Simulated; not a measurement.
Runs of the program on Ta2C. The structure is trigonal, space group P-3m1 (No. 164). The conventional cell has a = 3.106 Å, b = 3.106 Å, c = 4.946 Å, α = 90.00°, β = 90.00°, γ = 120.00°. Around Ta (site symmetry 3m) lie 3 C at 2.18 Å. C (site symmetry -3m) is surrounded by 6 Ta at 2.18 Å.

```tsv
screening (1/Å)	share of exact exchange	gap on the mesh (eV)	pressure (GPa)	largest force (eV/Å)
0.2	0.3	none	-2.0	0.27
0.2	0.4	none	(b)	(c)
0.15	0.25	none	-1.2	0.30
0.2	0.05	none	2.7	0.42
0.2	0.2	none	(a)	0.32
0.1	0.25	none	-1.4	0.30
0.2	0.25	none	-1.1	0.30
```

Alike in all rows: task single point; level HSE06 form with a typed share of exact exchange; potentials or basis built-in PAW; no spin polarisation; cell as given; k mesh 5 × 5 × 3; cutoff (eV) 420; smearing fermi-dirac 0.05 eV; the mesh is coarse, so values aren't converged.

Question: Estimate the missing entries.

Answer: (a) -0.1; (b) -3.8; (c) 0.22.

Caveats: all runs use coarse meshes; the PAW data sets come from PBE, with cores solved anew for the run's functional, which leaves a small shift of forces and pressure; the thresholds are loose for stress.

A k mesh can miss the band edges, and the runs leave out spin-orbit coupling on Ta.

A gap of «none» marks a metal or a gap under the smearing width.

Cost: 7 timed runs behind this (inputs of 3 atoms) took 12 to 22 s of wall time each (median 15 s), on 2 threads of Intel Xeon Platinum 8223CL (Skylake/Cascade Lake) or Intel Xeon Platinum 8259CL (Skylake/Cascade Lake). The hosts were shared, so the times are rough. The program was a development build.
